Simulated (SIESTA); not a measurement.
CdAs2:

```
Cd As
1.0
    -4.01906    4.01906    2.36282
     4.01906   -4.01906    2.36282
     4.01906    4.01906   -2.36282
Cd As
2 4
Direct
  0.00000 0.00000 0.00000
  0.75000 0.25000 0.50000
  0.43671 0.62500 0.31171
  0.87500 0.68671 0.31171
  0.31329 0.12500 0.68829
  0.37500 0.56329 0.68829
```

The cell is a database's computed one.

Program: SIESTA 5.4.2. Alike in all runs: task band structure; no spin polarisation; cell as given; k mesh 7 × 7 × 7; smearing fermi-dirac 0.05 eV; grid cutoff 800 Ry; energy shift 0.003 Ry.

Question: Order these runs on this cell by their pressure, lowest first.
A. level LDA; potentials or basis PseudoDojo 0.4 standard (LDA files), DZP (energy shift 0.003 Ry; two zetas on semicore shells)
B. level vdW-DF-cx; potentials or basis PseudoDojo 0.4 standard (PBE files), DZP (energy shift 0.003 Ry; two zetas on semicore shells)
C. level BLYP; potentials or basis PseudoDojo 0.4 standard (PBE files), DZP (energy shift 0.003 Ry; two zetas on semicore shells)

Answer: A (-1.9 GPa), B (0.9 GPa), C (6.4 GPa).

Caveats: the basis of atomic orbitals isn't converged, which shifts pressures, moduli and gaps; the potentials were made for another functional, which shifts forces and pressure (some runs).

Wall-clock times with 6 atoms in the input: LDA band structure, 7.8 min; BLYP band structure, 8.7 min; vdW-DF-cx band structure, 17 min. They ran on one thread of Intel Xeon at 2.5 GHz (Skylake/Cascade Lake). Launch command of the longest: `siesta < CdAs2.fdf > CdAs2.out 2>&1`. The times give a sense of scale, and aren't a controlled comparison. The hosts were shared with other jobs.
